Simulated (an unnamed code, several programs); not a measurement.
SrC₂ (I4/mmm) from a database structure, relaxed with r2SCAN in the unnamed code (plane waves, PAW): space group I4/mmm (No. 139), tetragonal; a = 4.101 Å, c = 6.806 Å in the conventional setting, 19.08 Å³ an atom. Sr has 10 C at 2.78–2.97 Å; C has 1 C at 1.25 Å and 5 Sr at 2.78–2.97 Å. The cell was then scaled with its shape and fractional coordinates held, which makes it stiffer than a relaxed compression. Calculated for a static, non-magnetic cell.

```tsv
V (Å³/atom)	E (meV/atom)
17.932	19.80
18.504	4.69
19.077	0.00
20.221	16.36
```

**Question.** Pass a cubic E = c₀ + c₁u + c₂u² + c₃u³, with u = V − 18.934 Å³, through these points.

**Answer.** c₀ = 0.27, c₁ = -3.894, c₂ = 14.331, c₃ = -1.2348 (meV and Å³).

**Question.** Where is the minimum, and what bulk modulus follows?

**Answer.** dE/du = 0 at u = +0.138, so V₀ = 19.07 Å³. B = V₀ d²E/dV² = 19.07 × (2c₂ + 6c₃u) = 19.07 × 27.636 = 527 meV/Å³, and 1 meV/Å³ is 0.16022 GPa: 84 GPa. A third-order Birch-Murnaghan fit to all five points gives 19.08 Å³ and 84 GPa.

**Question.** Predict the energy and the pressure at the withheld volume, 19.649 Å³.

**Answer.** With u = +0.715: E ≈ 4.36 meV and P = −dE/dV ≈ -2.36 GPa. The run gives 4.30 meV and, from its stress, -2.34 GPa.

Timing: 5 of the runs behind this (r2SCAN single point; inputs of 3 atoms) needed 6.9 to 7.9 s of wall time each (median 7.6 s), on 2 threads of Arm Neoverse N1. Launch command: `dft run input.yaml --threads 2 --pin off --max-ram 2764MiB --backend cpu --events-out ev --progress --plain --runs-dir out`. The hosts were shared with other jobs. The unnamed code was a development build.
